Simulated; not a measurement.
Method: HSE06, scalar-relativistic; no spin polarisation; PAW, 420 eV, 6×6×8 k-mesh, Gaussian smearing of 0.05 eV. The datasets are the program's generated set soft_2.

A compound XRu3B2 has these computed properties.

```yaml
Space_group: P6/mmm (No. 191)
Conventional_cell: a = 5.411 Å, b = 5.411 Å, c = 3.014 Å, α = 90.00°, β = 90.00°, γ = 120.00°
Volume: 12.73 Å³/atom
Band_gap: zero (metallic)
Density_of_states_at_the_Fermi_level: about 0.5 states/(eV·atom)
f_electrons_orthogonalised_atomic_orbitals: X 13.99
```

Sites: X on 1a, B on 2c, Ru on 3g.

Which element is X?
A. Tm
B. Lu
C. Yb
D. Hf

B. X is Lu, so the compound is LuRu3B2.

The chain of runs began from a cell as deposited in COD, expanded in volume.

Scalar-relativistic only: spin–orbit splittings of the heavy atoms' levels are missing. The cell is a metal with an odd number of electrons, and spin polarisation wasn't tried. For a metal under a hybrid functional this mesh is coarse.

Run time: the HSE06 single point behind this (6 atoms in its input) needed 14 min of wall time on 4 threads of Arm Neoverse V1, with a peak memory of 4.6 GiB. The host was shared, and the program was a development build.
